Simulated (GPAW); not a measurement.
**TaSe2: relaxation of cell and atoms with revPBE**

The system is TaSe2.

```xyz
3
Lattice="3.5098 0.0000 0.0000 -1.7549 3.0396 0.0000 0.0000 0.0000 6.5996" Properties=species:S:1:pos:R:3 pbc="T T T"
Ta    0.0000    0.0000    0.0000
Se    0.0000    2.0264    1.6275
Se    1.7549    1.0132    4.9721
```

The cell is a database's computed one.

| Quantity | Value |
| --- | --- |
| Program | GPAW 26.7.0 |
| Task | relaxation of cell and atoms |
| Functional | revPBE |
| Potentials or basis | the program's PAW data sets (release 1.2.1) made for this functional |
| Cutoff | 600 eV |
| Basis | pw |
| k mesh | 9 × 9 × 4 |
| Occupations | fermi-dirac, width 0.05 eV |
| Spin | no spin polarisation |
| Maxiter | 150 |
| Optimizer | BFGS |
| Fmax | 0.01 eV/Å |
| Max steps | 60 |
| Convergence | density=1e-05 forces=0.0001 |

The relaxed volume is 32.07 Å³/atom and the relaxed cell is a = 3.531 Å, b = 3.531 Å, c = 8.910 Å, α = 90.00°, β = 90.00°, γ = 120.00°. The space group after relaxing (to 0.05 Å) is P-3m1 (No. 164) and the energy gained by relaxing is 26.1 meV/atom. The ionic steps are 16, the pressure after relaxing is 0.0 GPa and the largest force after relaxing is 0.004 eV/Å. The band gap on the k mesh is none (metal or under the smearing width).

Forces in eV/Å, atoms in the order of the input:
```
Ta   0.000  0.000  0.000
Se   0.000  0.000  0.004
Se   0.000  0.000 -0.004
```

Step by step:
| step | energy change (eV) | largest force (eV/Å) | pressure (GPa) | volume (Å³) |
| --- | --- | --- | --- | --- |
| 1 | 0.0000 | 0.4083 | 3.12 | 70.41 |
| 2 | -0.0121 | 0.2196 | 2.03 | 70.87 |
| 3 | -0.0205 | 0.0852 | 0.28 | 71.70 |
| 4 | -0.0210 | 0.1013 | 0.19 | 71.80 |
| 5 | -0.0273 | 0.2246 | -0.63 | 73.17 |
| 6 | -0.0361 | 0.2894 | -1.13 | 75.18 |
| 7 | -0.0563 | 0.2456 | -1.20 | 80.19 |
| 8 | -0.0708 | 0.0191 | -0.46 | 86.02 |
| 9 | -0.0721 | 0.1206 | 0.01 | 89.09 |
| 10 | -0.0729 | 0.0728 | -0.13 | 88.61 |
| 11 | -0.0749 | 0.0036 | -0.29 | 88.86 |
| 12 | -0.0768 | 0.0472 | -0.28 | 90.47 |
| 13 | -0.0780 | 0.0182 | -0.04 | 92.92 |
| 14 | -0.0782 | 0.0141 | 0.11 | 94.26 |
| 15 | -0.0783 | 0.0127 | 0.09 | 94.48 |
| 16 | -0.0784 | 0.0035 | 0.01 | 96.21 |

Final structure:
```xyz
3
Lattice="3.5311 0.0000 0.0000 -1.7655 3.0580 0.0000 0.0000 0.0000 8.9104" Properties=species:S:1:pos:R:3 pbc="T T T"
Ta    0.0000    0.0000    0.0000
Se    0.0000    2.0387    1.6531
Se    1.7655    1.0193    7.2573
```

Levels at points of the mesh, in eV from the Fermi level:
```tsv
k point	band 10	band 11	band 12	band 13	band 14	band 15
(0.00, 0.00, 0.00)	-2.24	-0.17	-0.17	0.18	0.18	0.18
(0.00, 0.00, 0.50)	-2.38	-0.17	-0.17	0.18	0.18	0.30
```

It took 12 min on 1 thread of Arm Neoverse V2, on a shared host, peak memory 0.43 GiB.

Caveat: the real-space grid changes only in steps as the cell moves; the volume moved by over 15 % at a fixed basis, so the end points are rough; this functional lacks dispersion, which binds the layers, so the pressure and a relaxed spacing across them are unreliable, and here the layers came unbound. Spin-orbit coupling is left out, which matters for the levels of Ta.
